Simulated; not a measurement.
Density of states of ZrH (P4_2/mmc, a = 3.243 Å, b = 3.243 Å, c = 4.982 Å, α = 90.00°, β = 90.00°, γ = 90.00°), in states per eV and primitive cell, averaged over bins of 0.4 eV. Level of theory: DFT r2SCAN, scalar-relativistic, plane waves, PAW.

Plane waves to 500 eV, a k mesh through Γ of 14×14×8 on the computed 4-atom cell and Gaussian smearing (0.10 eV); no spin polarisation.

The cell is relaxed at this level. The states (both spins) are summed by tetrahedra on a 21×21×12 mesh at the self-consistent density. Energies are bin centres; the table starts no lower than −8 eV and ends at 6 eV, or lower where the solved bands end.

It is a metal at this level.

```tsv
E − E_F (eV)	total	Zr 4d	H 1s	Zr 5s	Zr 4p
-7.85	0.49	0.08	0.21	0.16	0.01
-7.45	1.33	0.38	0.59	0.28	0.03
-7.05	1.12	0.36	0.53	0.18	0.03
-6.65	1.41	0.57	0.67	0.12	0.04
-6.25	0.81	0.26	0.42	0.08	0.03
-5.85	1.58	0.47	0.89	0.13	0.07
-5.45	1.74	0.45	1.08	0.12	0.09
-5.05	0.76	0.14	0.53	0.04	0.04
-4.65	0.27	0.03	0.21	0.01	0.02
-4.25	0.04	0.00	0.04	0.00	0.00
-3.85	0.00	0.00	0.00	0.00	0.00
-3.45	0.00	0.00	0.00	0.00	0.00
-3.05	0.15	0.12	0.00	0.02	0.00
-2.65	1.10	0.88	0.03	0.17	0.01
-2.25	2.71	2.03	0.07	0.54	0.03
-1.85	2.59	2.14	0.06	0.31	0.03
-1.45	2.34	2.06	0.03	0.17	0.03
-1.05	2.06	1.80	0.01	0.13	0.02
-0.65	1.72	1.47	0.01	0.12	0.02
-0.25	2.13	1.81	0.02	0.15	0.02
0.15	1.94	1.74	0.01	0.07	0.01
0.55	2.32	2.16	0.00	0.08	0.01
0.95	1.96	1.85	0.00	0.06	0.01
1.35	2.39	2.29	0.00	0.04	0.00
1.75	2.26	2.14	0.01	0.04	0.00
2.15	2.71	2.54	0.02	0.06	0.01
2.55	2.45	2.29	0.02	0.05	0.00
2.95	1.80	1.68	0.02	0.03	0.00
3.35	2.31	2.18	0.03	0.03	0.00
3.75	2.54	2.39	0.04	0.04	0.00
4.15	3.44	3.23	0.06	0.06	0.00
4.55	2.97	2.79	0.06	0.06	0.00
4.95	1.98	1.64	0.13	0.10	0.00
5.35	1.42	0.90	0.15	0.19	0.00
5.75	1.44	0.64	0.16	0.30	0.00
```

The columns after the total are the main Löwdin projections on the occupied valence shells of the potentials; 1 other is left out. The rest of the total lies in those, in shells that are empty in the free atom, which aren't projected, and between the atoms.

Time and hardware: 3 timed runs behind this (inputs of 2 to 4 atoms) needed 20 to 93 s of wall time each, on 1 to 4 threads of Arm Neoverse V1 (where recorded). Among them: r2SCAN single point, 93 s on one thread. Launch command of the longest: `dft run input.yaml --threads 1 --pin off --max-ram 2560MiB --backend cpu --events-out ev --progress --plain --runs-dir out`. Some hosts were shared, so the times are rough. The program was a development build.
